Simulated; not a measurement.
Computed with DFT PBE, scalar-relativistic, plane waves, PAW.

Structure of Cs₂AgSbBr₆:

```
CELL_PARAMETERS angstrom
0.00000 5.68917 5.68917
5.68917 0.00000 5.68917
5.68917 5.68917 0.00000
ATOMIC_POSITIONS crystal
Cs 0.75000 0.75000 0.75000
Cs 0.25000 0.25000 0.25000
Ag 0.50000 0.50000 0.50000
Sb 0.00000 0.00000 0.00000
Br 0.75118 0.24882 0.24882
Br 0.24882 0.24882 0.75118
Br 0.24882 0.75118 0.75118
Br 0.24882 0.75118 0.24882
Br 0.75118 0.24882 0.75118
Br 0.75118 0.75118 0.24882
```

Settings: cutoff 420 eV, Γ-centred mesh 4×4×4 on the computed 10-atom cell, Gaussian smearing of 0.02 eV; no spin polarisation.

Levels along Γ–X–U | K–Γ–L–W–X, in eV from a zero inside the gap, sorted by energy at each point. Points in fractions of the primitive reciprocal vectors: Γ (0.000 0.000 0.000), X (0.500 0.000 0.500), U (0.625 0.250 0.625), K (0.375 0.375 0.750), L (0.500 0.500 0.500), W (0.500 0.250 0.750).
```csv
point,"k (1/Å, with 2π)",band 44,band 45,band 46,band 47,band 48,band 49,band 50
Γ,0.000,-1.72,-1.72,-1.40,-1.40,1.50,1.50,1.50
-,0.079,-1.75,-1.72,-1.52,-1.40,1.52,1.52,1.55
-,0.158,-1.83,-1.77,-1.73,-1.40,1.59,1.59,1.67
-,0.237,-1.94,-1.73,-1.66,-1.40,1.68,1.68,1.79
-,0.316,-2.04,-1.73,-1.40,-1.30,1.77,1.77,1.91
-,0.394,-2.06,-1.74,-1.40,-0.90,1.84,1.84,2.02
-,0.473,-2.07,-1.74,-1.40,-0.57,1.89,1.89,2.15
X,0.552,-2.07,-1.74,-1.40,-0.44,1.91,1.91,2.21
-,0.580,-2.07,-1.74,-1.41,-0.45,1.89,1.92,2.21
-,0.608,-2.07,-1.75,-1.44,-0.46,1.85,1.96,2.21
-,0.636,-2.06,-1.76,-1.48,-0.48,1.78,2.01,2.20
-,0.664,-2.06,-1.79,-1.52,-0.50,1.70,2.08,2.19
-,0.692,-2.06,-1.82,-1.57,-0.54,1.61,2.17,2.17
-,0.720,-2.05,-1.85,-1.62,-0.58,1.52,2.16,2.26
U,0.747,-2.04,-1.90,-1.67,-0.63,1.44,2.14,2.36
K,0.747,-2.04,-1.90,-1.67,-0.63,1.44,2.14,2.36
-,0.831,-2.02,-1.99,-1.77,-0.86,1.25,2.06,2.61
-,0.915,-2.02,-1.93,-1.83,-1.15,1.16,1.95,2.72
-,0.999,-2.00,-1.86,-1.84,-1.44,1.17,1.83,2.61
-,1.082,-1.90,-1.80,-1.78,-1.60,1.24,1.71,2.31
-,1.166,-1.81,-1.76,-1.67,-1.53,1.35,1.60,1.94
-,1.250,-1.75,-1.73,-1.50,-1.43,1.46,1.53,1.63
Γ,1.333,-1.72,-1.72,-1.40,-1.40,1.50,1.50,1.50
-,1.401,-1.74,-1.73,-1.45,-1.45,1.45,1.56,1.56
-,1.470,-1.81,-1.75,-1.55,-1.55,1.30,1.74,1.74
-,1.538,-1.95,-1.79,-1.65,-1.65,1.10,1.98,1.98
-,1.606,-1.90,-1.84,-1.72,-1.72,0.87,2.25,2.25
-,1.675,-1.90,-1.77,-1.77,-1.77,0.66,2.49,2.49
-,1.743,-1.96,-1.81,-1.81,-1.65,0.50,2.66,2.66
L,1.811,-2.00,-1.82,-1.82,-1.61,0.44,2.72,2.72
-,1.867,-2.00,-1.90,-1.82,-1.50,0.49,2.69,2.71
-,1.923,-2.00,-1.97,-1.81,-1.30,0.62,2.61,2.67
-,1.979,-2.01,-1.97,-1.81,-1.09,0.81,2.48,2.61
-,2.034,-2.00,-1.96,-1.82,-0.89,1.05,2.34,2.52
-,2.090,-1.99,-1.96,-1.84,-0.71,1.32,2.21,2.37
-,2.146,-1.97,-1.96,-1.87,-0.59,1.57,2.11,2.20
W,2.202,-1.96,-1.96,-1.89,-0.55,1.72,2.08,2.08
-,2.241,-2.00,-1.91,-1.85,-0.54,1.73,2.04,2.11
-,2.281,-2.03,-1.86,-1.76,-0.53,1.75,2.01,2.14
-,2.320,-2.05,-1.82,-1.66,-0.51,1.78,1.98,2.17
-,2.360,-2.06,-1.79,-1.55,-0.49,1.82,1.95,2.19
-,2.399,-2.07,-1.76,-1.47,-0.47,1.86,1.93,2.20
-,2.438,-2.07,-1.74,-1.42,-0.45,1.90,1.92,2.21
X,2.478,-2.07,-1.74,-1.40,-0.44,1.91,1.91,2.21
```

Spin-orbit coupling is left out, which matters for the bands of heavy elements.

Cost: 1 run of about 4.9 core-minutes, on Intel Xeon Processor @ 2.50GHz (Skylake/Cascade Lake) (shared hosts).